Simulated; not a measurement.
Set up this calculation, as the native input.

| Item | Value |
| --- | --- |
| Task | band structure |
| Functional | PBEsol |
| Potentials or basis | all-electron LAPW, scalar-relativistic |
| Cutoff | 205 eV (chosen from the basis error) |
| Basis error allowed | 0.002 eV/atom |
| k mesh | 10 × 10 × 10 |
| Occupations | fermi-dirac, width 0.05 eV |
| Spin | no spin polarisation |

TaAl3:

```
Ta Al
1.0
    -1.92060    1.92060    4.27010
     1.92060   -1.92060    4.27010
     1.92060    1.92060   -4.27010
Ta Al
1 3
Direct
  0.50000 0.50000 0.00000
  0.25000 0.75000 0.50000
  0.75000 0.25000 0.50000
  0.00000 0.00000 0.00000
```

The input as run:

input.yaml

```yaml
crystal:
  lattice:
    - [-1.9206, 1.9206, 4.2701]
    - [1.9206, -1.9206, 4.2701]
    - [1.9206, 1.9206, -4.2701]
  atoms:
    - { symbol: Ta, position: [0.5, 0.5, 0.0] }
    - { symbol: Al, position: [0.25, 0.75, 0.5] }
    - { symbol: Al, position: [0.75, 0.25, 0.5] }
    - { symbol: Al, position: [0.0, 0.0, 0.0] }
kpoints:
  mp_grid: { grid: [10, 10, 10] }
  band_path:
    path:
      - [0.0, 0.0, 0.0]
      - [0.0, 0.0, 0.5]
      - [-0.1011504367, 0.1011504367, 0.5]
      - [-0.3005752183, 0.3005752183, 0.3005752183]
      - [0.0, 0.0, 0.0]
      - [0.5, 0.5, -0.5]
      - [0.3005752183, 0.6994247817, -0.3005752183]
      - [0.0, 0.5, 0.0]
    npoints: 12
scf:
  occupations: { method: fermi_dirac, width: 0.05 }
hamiltonian:
  xc: pbesol
  pseudopotentials: { kind: all_electron, lapw: { basis_error: 0.002 } }
output:
  forces: true
  stress: true
  eigenvalues: true
```

Potentials or basis: all-electron LAPW, scalar-relativistic.

Command:

```console
$ dft run input.yaml --threads 2 --pin off --max-ram 8192MiB --backend cpu --events-out ev --progress --plain --runs-dir out
```

Results of the run:

```json
{
 "Pressure": "-1.6 GPa",
 "Band gap along the path": "none (metal or under the smearing width)"
}
```

Caveat: spin-orbit coupling is left out, which moves the levels of the heavy elements.

Run time: 45 s on 2 threads of AMD EPYC 7R43 64-Core Processor (Zen 3), with other jobs on the host, peak memory 0.62 GiB.
